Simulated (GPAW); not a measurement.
# CdTe (F-43m) in GPAW: further runs, part 4 of 4

GPAW 26.7.0. The steps go on from the part before.

**5. Phonons, optB88-vdW**

File run.py:

```python
import json
import numpy as np
from ase import Atoms
from ase.constraints import FixSymmetry
from ase.io import read, write
from ase.optimize import BFGS
from phonopy import Phonopy
from phonopy.structure.atoms import PhonopyAtoms
from gpaw import GPAW, PW

atoms = read('POSCAR')

calc = GPAW(mode=PW(510),
            xc={'name': 'optB88-vdW', 'backend': 'libvdwxc'},
            kpts={'size': (7, 7, 7), 'gamma': True},
            occupations={'name': 'fermi-dirac', 'width': 0.05},
            setups={'Te': '16'},
            nbands=-9,
            convergence={'density': 1e-06, 'eigenstates': 1e-09},
            maxiter=150,
            legacy_gpaw=True,
            txt='gpaw.txt')
atoms.calc = calc
atoms.set_constraint(FixSymmetry(atoms))
BFGS(atoms, trajectory='relax.traj', logfile='-').run(fmax=0.005, steps=40)
atoms.set_constraint()
energy = atoms.get_potential_energy()
forces = atoms.get_forces()
calc.write('gs.gpw')
write('result.traj', atoms)
print('Cell:', atoms.cell.cellpar().round(4))
print(atoms.get_scaled_positions().round(5))

def force_constants(scale):
    unit = PhonopyAtoms(symbols=atoms.get_chemical_symbols(), cell=atoms.cell[:] * scale**(1 / 3),
                        scaled_positions=atoms.get_scaled_positions())
    ph = Phonopy(unit, supercell_matrix=np.diag([1, 1, 1]), primitive_matrix=np.eye(3), symprec=1e-4)
    ph.generate_displacements(distance=0.01)
    forces = []
    for i, sc in enumerate(ph.supercells_with_displacements):
        a = Atoms(sc.symbols, cell=sc.cell, scaled_positions=sc.scaled_positions, pbc=True)
        c = GPAW(mode=PW(510),
                 xc={'name': 'optB88-vdW', 'backend': 'libvdwxc'},
                 kpts={'size': (7, 7, 7), 'gamma': True},
                 occupations={'name': 'fermi-dirac', 'width': 0.05},
                 setups={'Te': '16'},
                 nbands=-9,
                 convergence={'density': 1e-06, 'eigenstates': 1e-09},
                 maxiter=150,
                 legacy_gpaw=True,
                 txt=f'disp-{scale:.3f}-{i:02d}.txt')
        a.calc = c
        f = a.get_forces()
        forces.append(f - f.mean(axis=0))
        print(f'displacement {i}: drift', f.mean(axis=0).round(5), flush=True)
    ph.forces = forces
    ph.produce_force_constants()
    ph.symmetrize_force_constants()
    return ph

qpoints = [[0.0, 0.0, 0.0]]
results = {}
for scale in [1.0]:
    ph = force_constants(scale)
    ph.run_qpoints(qpoints)
    nu = ph.qpoints.frequencies * 33.35641  # THz to cm^-1
    results[f'{scale:.3f}'] = nu.tolist()
    for qp, f in zip(qpoints, nu):
        print(scale, np.round(qp, 4), f.round(2))
json.dump(results, open('phonons.json', 'w'))
```

File POSCAR:

```
CdTe
1.0
    0.0000000000      3.2050000000      3.2050000000
    3.2050000000      0.0000000000      3.2050000000
    3.2050000000      3.2050000000      0.0000000000
Te Cd
1 1
Direct
    0.7500000000      0.7500000000      0.7500000000
    0.0000000000      0.0000000000      0.0000000000
```

Potentials or basis: GPAW PAW data sets (gpaw-data 1.2.1), other valence, pw.

Started as:

```
$ OMP_NUM_THREADS=1 python run.py
```

gpaw.txt:

```text
___ ___ ___ _ _ _
 |   |   |_  | | | |
 | | | | | . | | | |
 |__ |  _|___|_____|  26.7.0
 |___|_|

Input parameters:
  convergence: {density: 1e-06,
                eigenstates: 1e-09}
  kpts: {gamma: True,
         size: (7, 7, 7)}
  maxiter: 150
  mode: {ecut: 510.0,
         name: pw}
  nbands: -9
  occupations: {name: fermi-dirac,
                width: 0.05}
  setups: {Te: 16}
  xc: {backend: libvdwxc,
       name: optB88-vdW}

System changes: positions, numbers, cell, pbc, initial_charges, initial_magmoms

Initialize ...

species:
  Te:
    name:    Tellurium
    Z:       52.0
    valence: 16
    core:    36
    charge:  0.0  # [|e|]
    compensation charges:
      type: gauss
      rc: 0.37  # [Å]
      lmax: 2
    cutoffs:
      filter: 2.06  # [Å]
      core: 2.12  # [Å]
    projectors
    | kind |    occ | energy [eV] | rcut [Å] |
    |------|--------|-------------|----------|
[... 150 lines left out ...]
  3. axis:    yes    3.205000    3.205000    0.000000    24     0.1542

  Lengths:   4.532554   4.532554   4.532554
  Angles:   60.000000  60.000000  60.000000

Effective grid spacing dv^(1/3) = 0.1683

iter:   1   -74.197260
iter:   2   -74.156581   -2.44  -1.46
iter:   3   -74.002089   -1.96  -1.49
iter:   4   -74.000856   -3.27  -2.02
iter:   5   -74.001305c  -4.03  -2.49
iter:   6   -74.001268c  -4.71  -3.16
iter:   7   -74.001272c  -5.68  -3.78
iter:   8   -74.001274c  -5.90  -4.00
iter:   9   -74.001274c  -7.23  -4.22
iter:  10   -74.001274c  -7.68  -4.74
iter:  11   -74.001274c  -8.60  -5.13
iter:  12   -74.001274c  -8.76  -5.41
iter:  13   -74.001274c -10.20c -5.87
iter:  14   -74.001274c -11.02c -6.45c

Converged after 14 iterations.

Dipole moment: (4.585886, 4.585886, 4.585886) |e|*Ang

Energy contributions relative to reference atoms: (reference = -336963.801774)

Kinetic:        +26.373088
Potential:      -23.204635
External:        +0.000000
XC:             -76.884987
Entropy (-ST):   -0.000003
Local:           -0.284738
SIC:             +0.000000
--------------------------
Free energy:    -74.001276
Extrapolated:   -74.001274

Non-local optB88 correlation energy: 1.879083
Semilocal GGA_X_OPTB88_VDW+LDA_C_PW energy: -147.580472
(Not including atomic contributions)
Showing only first 2 kpts
 Kpt  Band  Eigenvalues  Occupancy
  0    12      3.97103    1.99968
  0    13      3.97103    1.99968
  0    14      4.78218    0.00111
  0    15      8.39113    0.00000

  1    12      3.46485    2.00000
  1    13      3.46485    2.00000
  1    14      6.27363    0.00000
  1    15      7.66341    0.00000

Fermi level: 4.40749

Gap: 0.811 eV
Transition (v -> c):
  (s=0, k=0, n=13, [0.00, 0.00, 0.00]) -> (s=0, k=0, n=14, [0.00, 0.00, 0.00])
No difference between direct/indirect transitions

Forces in eV/Ang:
  0 Te   -0.00000   -0.00000   -0.00000
  1 Cd    0.00000    0.00000    0.00000

Writing to gs.gpw (mode='')
```

disp-1.000-00.txt:

```text
___ ___ ___ _ _ _
 |   |   |_  | | | |
 | | | | | . | | | |
 |__ |  _|___|_____|  26.7.0
 |___|_|

Input parameters:
  convergence: {density: 1e-06,
                eigenstates: 1e-09}
  kpts: {gamma: True,
         size: (7, 7, 7)}
  maxiter: 150
  mode: {ecut: 510.0,
         name: pw}
[... 208 lines left out ...]
Showing only first 2 kpts
 Kpt  Band  Eigenvalues  Occupancy
  0    12      3.97110    1.99968
  0    13      3.97836    1.99963
  0    14      4.78226    0.00112
  0    15      8.38514    0.00000

  1    12      2.92246    2.00000
  1    13      3.70582    2.00000
  1    14      6.46062    0.00000
  1    15      8.40339    0.00000

Fermi level: 4.40768

Gap: 0.804 eV
Transition (v -> c):
  (s=0, k=0, n=13, [0.00, 0.00, 0.00]) -> (s=0, k=0, n=14, [0.00, 0.00, 0.00])
No difference between direct/indirect transitions

Forces in eV/Ang:
  0 Te   -0.00089   -0.03785   -0.03785
  1 Cd    0.00090    0.03785    0.03785
```

It took 3.2 min on 1 thread of Arm Neoverse V1, shared host; peak memory 0.36 GiB.

Results:

| Quantity | Value |
| --- | --- |
| Free energy | -74.0013 eV |
| Band gap on the k mesh | 0.81 eV, direct |
| Highest phonon frequency at Γ, LO-TO splitting left out | 156 cm⁻¹ |

Final structure:
```cif
data_structure
_symmetry_space_group_name_H-M 'P 1'
_symmetry_Int_Tables_number 1
_cell_length_a 4.5326
_cell_length_b 4.5326
_cell_length_c 4.5326
_cell_angle_alpha 60.000
_cell_angle_beta 60.000
_cell_angle_gamma 60.000
_cell_volume 65.84
loop_
_atom_site_label
_atom_site_type_symbol
_atom_site_fract_x
_atom_site_fract_y
_atom_site_fract_z
_atom_site_occupancy
Te1 Te 0.75000 0.75000 0.75000 1
Cd1 Cd 0.00000 0.00000 0.00000 1
```

Phonon frequencies in cm⁻¹ (negative: imaginary):
```
              q point        frequencies
(0.000, 0.000, 0.000)  0 0 0 156 156 156
```

Caveat: the cutoff is short for stress and forces, so pressures can be off by a GPa or more; the LO-TO splitting is left out; the PAW data sets were made with another functional, which shifts forces and pressure a little; spin-orbit coupling is left out, which moves the levels of the heavy elements.

**6. Elastic constants, PBE+D3(BJ), 32.92 Å³/atom**

File run.py:

```python
import json
import numpy as np
import spglib
from ase.calculators.mixing import SumCalculator
from ase.constraints import FixSymmetry
from ase.filters import FrechetCellFilter
from ase.io import read, write
from ase.optimize import BFGS
from ase.stress import full_3x3_to_voigt_6_stress, voigt_6_to_full_3x3_strain, voigt_6_to_full_3x3_stress
from ase.units import GPa
from dftd3.ase import DFTD3
from gpaw import GPAW, PW

atoms = read('POSCAR')

calc = GPAW(mode=PW(600),
            xc='PBE',
            kpts={'size': (7, 7, 7), 'gamma': True},
            occupations={'name': 'fermi-dirac', 'width': 0.05},
            nbands=18,
            convergence={'density': 1e-06, 'eigenstates': 1e-09},
            maxiter=150,
            txt='gpaw.txt')
atoms.calc = SumCalculator([calc, DFTD3(method='pbe', damping='d3bj')])
atoms.set_constraint(FixSymmetry(atoms))
BFGS(FrechetCellFilter(atoms), trajectory='relax.traj', logfile='-').run(fmax=0.005, steps=40)
atoms.set_constraint()
energy = atoms.get_potential_energy()
forces = atoms.get_forces()
stress = atoms.get_stress()
calc.write('gs.gpw')
write('result.traj', atoms)
print('Cell:', atoms.cell.cellpar().round(4))
print(atoms.get_scaled_positions().round(5))

gpts = tuple(int(n) for n in calc.get_number_of_grid_points())
cell = atoms.cell[:].T
dataset = spglib.get_symmetry((atoms.cell[:], atoms.get_scaled_positions(), atoms.numbers), symprec=1e-4)
rotations = [cell @ w @ np.linalg.inv(cell) for w in dataset['rotations']]
strains, clamped, relaxed = [], [], []
for v in [0, 3]:
    for e in (-0.01, 0.01):
        voigt = np.zeros(6)
        voigt[v] = e
        F = voigt_6_to_full_3x3_strain(voigt)
        a = atoms.copy()
        a.set_cell(atoms.cell[:] @ F, scale_atoms=True)
        c = GPAW(mode=PW(600),
                 xc='PBE',
                 kpts={'size': (7, 7, 7), 'gamma': True},
                 occupations={'name': 'fermi-dirac', 'width': 0.05},
                 nbands=18,
                 convergence={'density': 1e-06, 'eigenstates': 1e-09},
                 maxiter=150,
                 gpts=gpts,
                 txt=f'strain-{v}{e:+.3f}.txt')
        a.calc = SumCalculator([c, DFTD3(method='pbe', damping='d3bj')])
        s0 = s1 = a.get_stress() - stress
        BFGS(a, logfile=None).run(fmax=0.003, steps=25)
        s1 = a.get_stress() - stress
        print(v, e, 'clamped', (s0 / GPa).round(3), 'relaxed', (s1 / GPa).round(3), flush=True)
        for R in rotations:  # images under the point group
            eps = R @ (F - np.eye(3)) @ R.T
            strains.append(full_3x3_to_voigt_6_stress(eps) * [1, 1, 1, 2, 2, 2])
            for s, rows in ((s0, clamped), (s1, relaxed)):
                rows.append(full_3x3_to_voigt_6_stress(R @ voigt_6_to_full_3x3_stress(s) @ R.T))

C0, C = (np.linalg.lstsq(np.array(strains), np.array(s), rcond=None)[0].T / GPa for s in (clamped, relaxed))
print('Clamped-ion Cij (GPa):')
print(C0.round(1))
print('Relaxed-ion Cij (GPa):')
print(C.round(1))
json.dump({'clamped': C0.tolist(), 'relaxed': C.tolist()}, open('elastic.json', 'w'))
```

POSCAR is that of step 5.

Potentials or basis: GPAW PAW data sets (gpaw-data 1.2.1), pw.

Started as:

```
$ OMP_NUM_THREADS=1 python run.py
```

gpaw.txt:

```text
__  _  _
 | _ |_)|_||  |
 |__||  | ||/\| - 26.7.0

Input parameters:
  mode=PW(ecut=600.0),
  convergence={'density': 1e-06, 'eigenstates': 1e-09},
  kpts=MonkhorstPack(size=(7, 7, 7), gamma=True),
  maxiter=150,
  nbands=18,
  occupations=Occupations(name='fermi-dirac', width=0.05),
  xc=XC(name='PBE')

Diagonalizing LCAO Hamiltonian
Converting LCAO to pw mode

                      Te

       Cd

Atoms  # Å, Bohr magnetons
|   | symbol |        x |        y |        z |    initial magnetic moments |
|---|--------|----------|----------|----------|-----------------------------|
| 0 |     Te | 4.807500 | 4.807500 | 4.807500 | ( 0.0000,  0.0000,  0.0000) |
| 1 |     Cd | 0.000000 | 0.000000 | 0.000000 | ( 0.0000,  0.0000,  0.0000) |
[... 228 lines left out ...]
Stress tensor  # eV/Ang^3
|         x |         y |         z |
|-----------|-----------|-----------|
| -0.023807 |  0.000000 |  0.000000 |
|  0.000000 | -0.023807 |  0.000000 |
|  0.000000 |  0.000000 | -0.023807 |

Forces  # eV/Ang
|       x |        y |        z |
|---------|----------|----------|
| 0.00000 | -0.00000 |  0.00000 |  # Te   0
| 0.00000 | -0.00000 | -0.00000 |  # Cd   1

Interpolating wave functions to new cell

                      Te

       Cd

Atoms  # Å, Bohr magnetons
|   | symbol |         x |        y |        z |    initial magnetic moments |
|---|--------|-----------|----------|----------|-----------------------------|
| 0 |     Te |  4.820278 | 4.820278 | 4.820278 | ( 0.0000,  0.0000,  0.0000) |
| 1 |     Cd | -0.000000 | 0.000000 | 0.000000 | ( 0.0000,  0.0000,  0.0000) |

Unit cell  # Å
| periodic |         x |        y |        z |  lengths |    angles |
|----------|-----------|----------|----------|----------|-----------|
|      yes | -0.000000 | 3.213518 | 3.213518 | 4.544601 | 60.000000 |
|      yes |  3.213518 | 0.000000 | 3.213518 | 4.544601 | 60.000000 |
|      yes |  3.213518 | 3.213518 | 0.000000 | 4.544601 | 60.000000 |

Number of symmetries: 24
Symmetry operations  # r_c * U_cc + t_c -> r_c
|    | kind |            matrix            |
|----|------|------------------------------|
|  0 |  E   |  1, 0, 0,  0, 1, 0,  0, 0, 1 |
|  1 |  σ   |  1, 0, 0,  0, 0, 1,  0, 1, 0 |
|  2 |  σ   |  1, 0,-1,  0, 1,-1,  0, 0,-1 |
|  3 |  C3  |  1, 0,-1,  0, 0,-1,  0, 1,-1 |
|  4 |  C3  |  1,-1, 0,  0,-1, 1,  0,-1, 0 |
|  5 |  σ   |  1,-1, 0,  0,-1, 0,  0,-1, 1 |
|  6 |  σ   |  0, 1, 0,  1, 0, 0,  0, 0, 1 |
|  7 |  C3  |  0, 1, 0,  0, 0, 1,  1, 0, 0 |
|  8 |  C2  |  0, 1,-1,  1, 0,-1,  0, 0,-1 |
|  9 |  S4  |  0, 1,-1,  0, 0,-1,  1, 0,-1 |
| 10 |  C3  |  0, 0, 1,  1, 0, 0,  0, 1, 0 |
| 11 |  σ   |  0, 0, 1,  0, 1, 0,  1, 0, 0 |
| 12 |  S4  |  0, 0,-1,  1, 0,-1,  0, 1,-1 |
| 13 |  C3  |  0, 0,-1,  0, 1,-1,  1, 0,-1 |
[... 142 lines left out ...]
SCF iterations
|iter     | |      energy | eigst |  dens |
|---------|-|-------------|-------|-------|
|iter:   1| |   -5.027841 | -2.38 |       |
|iter:   2| |   -5.027067 | -4.77 | -2.17 |
|iter:   3| |   -5.023538c| -3.84 | -2.21 |
|iter:   4| |   -5.023457c| -5.03 | -2.94 |
|iter:   5| |   -5.023457c| -5.61 | -3.29 |
|iter:   6| |   -5.023457c| -7.07 | -4.03 |
|iter:   7| |   -5.023457c| -8.52 | -4.64 |
|iter:   8| |   -5.023457c| -9.28c| -5.06 |
|iter:   9| |   -5.023457c| -9.95c| -6.02c|

Converged in 9 steps
Energy contributions relative to reference atoms: (reference = -336963.801770)

Energy contributions:
  Kinetic:          21.528866
  Coulomb:         -19.505410
  Zero:              0.258025
  External:          0.000000
  Xc:               -7.304937
  Entropy:          -0.000002
  Spinorbit:         0.000000
  ----------------------------
  Free energy:      -5.023458
  Extrapolated:     -5.023457
[... 31 lines left out ...]
Stress tensor  # eV/Ang^3
|         x |         y |         z |
|-----------|-----------|-----------|
| -0.021216 |  0.000000 | -0.000000 |
|  0.000000 | -0.021216 |  0.000000 |
| -0.000000 |  0.000000 | -0.021216 |

Forces  # eV/Ang
|       x |        y |        z |
|---------|----------|----------|
| 0.00000 |  0.00000 |  0.00000 |  # Te   0
| 0.00000 | -0.00000 | -0.00000 |  # Cd   1

Interpolating wave functions to new cell

                      Te

       Cd

Atoms  # Å, Bohr magnetons
|   | symbol |        x |        y |        z |    initial magnetic moments |
|---|--------|----------|----------|----------|-----------------------------|
| 0 |     Te | 4.869783 | 4.869783 | 4.869783 | ( 0.0000,  0.0000,  0.0000) |
| 1 |     Cd | 0.000000 | 0.000000 | 0.000000 | ( 0.0000,  0.0000,  0.0000) |
[... 228 lines left out ...]
Stress tensor  # eV/Ang^3
|         x |         y |         z |
|-----------|-----------|-----------|
| -0.012057 |  0.000000 | -0.000000 |
|  0.000000 | -0.012057 |  0.000000 |
| -0.000000 |  0.000000 | -0.012057 |

Forces  # eV/Ang
|        x |       y |        z |
|----------|---------|----------|
| -0.00000 | 0.00000 | -0.00000 |  # Te   0
| -0.00000 | 0.00000 |  0.00000 |  # Cd   1

Interpolating wave functions to new cell

                      Te

       Cd

Atoms  # Å, Bohr magnetons
|   | symbol |        x |        y |        z |    initial magnetic moments |
|---|--------|----------|----------|----------|-----------------------------|
| 0 |     Te | 4.872499 | 4.872499 | 4.872499 | ( 0.0000,  0.0000,  0.0000) |
| 1 |     Cd | 0.000000 | 0.000000 | 0.000000 | ( 0.0000,  0.0000,  0.0000) |
[... 226 lines left out ...]
Stress tensor  # eV/Ang^3
|         x |         y |         z |
|-----------|-----------|-----------|
| -0.011593 | -0.000000 | -0.000000 |
| -0.000000 | -0.011593 | -0.000000 |
| -0.000000 | -0.000000 | -0.011593 |

Forces  # eV/Ang
|        x |        y |       z |
|----------|----------|---------|
| -0.00000 |  0.00000 | 0.00000 |  # Te   0
| -0.00000 | -0.00000 | 0.00000 |  # Cd   1

# Writing to gs.gpw (mode='')
```

strain-0-0.010.txt:

```text
SCF iterations
|iter     | |      energy | eigst |  dens |
|---------|-|-------------|-------|-------|
|iter:   1| |   -5.264664 | -0.37 |       |
|iter:   2| |   -5.220148 | -2.35 | -1.25 |
|iter:   3| |   -5.050851 | -1.76 | -1.29 |
|iter:   4| |   -5.050211 | -3.33 | -1.79 |
|iter:   5| |   -5.049880c| -3.79 | -2.24 |
|iter:   6| |   -5.049919c| -5.53 | -2.96 |
|iter:   7| |   -5.049923c| -6.70 | -3.53 |
[... 48 lines left out ...]
No difference between direct/indirect transitions

Stress tensor  # eV/Ang^3
|         x |         y |         z |
|-----------|-----------|-----------|
| -0.015053 |  0.000000 |  0.000000 |
|  0.000000 | -0.014115 | -0.000000 |
|  0.000000 | -0.000000 | -0.014115 |

Forces  # eV/Ang
|       x |       y |       z |
|---------|---------|---------|
| 0.00000 | 0.00000 | 0.00000 |
```

Wall time 7.2 min (1 thread of Arm Neoverse V1, shared host); peak memory 0.43 GiB.

What came out:

```
Free energy                                  : -5.7365 eV
Relaxed volume                               : 34.28 Å³/atom
Relaxed cell                                 : a = 4.594 Å, b = 4.594 Å, c = 4.594 Å, α = 60.00°, β = 60.00°, γ = 60.00°
Space group after relaxing (to 0.05 Å)       : F-43m (No. 216)
Pressure after relaxing                      : 0.0 GPa
Band gap on the k mesh                       : 0.75 eV, direct
Elastic constants C11, C12, C44              : 51, 36, 19 GPa
Voigt bulk modulus                           : 41 GPa
Bulk modulus (Hill)                          : 41 GPa
Shear modulus (Hill)                         : 13 GPa
Young's modulus                              : 35 GPa
Poisson's ratio (from the elastic constants) : 0.35
Dispersion energy per atom                   : -0.339 eV
```

Caveat: the density grid can change from cell to cell, which puts small steps into energies and stress; spin-orbit coupling is left out, which moves the levels of the heavy elements.

**7. Summary**

```tsv
task	level	potentials or basis	cell	k mesh	cutoff (eV)	convergence	supercell	supercell k mesh	displacement	relaxed first	gap on the mesh (eV)
equation of state	MS2	GPAW PAW data sets (gpaw-data 1.2.1), pw	as given	6 × 6 × 6	600	-	-	-	-	-	-
phonons	PBE	GPAW PAW data sets (gpaw-data 1.2.1), pw	relaxed	6 × 6 × 6	600	density=1e-06 eigenstates=1e-09	2 × 2 × 2	3 × 3 × 3	0.01	cell	0.61
phonons	optB88-vdW	GPAW PAW data sets (gpaw-data 1.2.1), other valence, pw	atoms relaxed	7 × 7 × 7	510	density=1e-06 eigenstates=1e-09	1 × 1 × 1	7 × 7 × 7	0.01	ions	0.81
```

Alike in all rows: no spin polarisation; smearing fermi-dirac 0.05 eV.

Caveats: the PAW data sets were made with another functional, which shifts forces and pressure a little (some runs); the LO-TO splitting is left out (some runs); spin-orbit coupling is left out, which moves the levels of the heavy elements (some runs); phonon bands are interpolated from a small supercell (some runs); the cutoff is short for stress and forces, so pressures can be off by a GPa or more (some runs).

Absolute energies hang on the potentials; compare differences alone.

**8. How close it comes**

Step 3. Measured gap of CdTe: 1.607 eV (0 K; a printed reference work, data compilation). This calculation gives 0.61 eV (-1.00 eV). Spin-orbit coupling on Cd, Te is left out. The value is that of PBE, without temperature or zero-point motion. Semilocal functionals fall short of measured gaps as a rule.

Step 5. A measured gap of CdTe is 1.607 eV (0 K; a printed reference work, data compilation); the calculated 0.81 eV misses it by -0.80 eV. Spin-orbit coupling on Cd, Te is left out. The value is that of optB88-vdW, without temperature or zero-point motion.
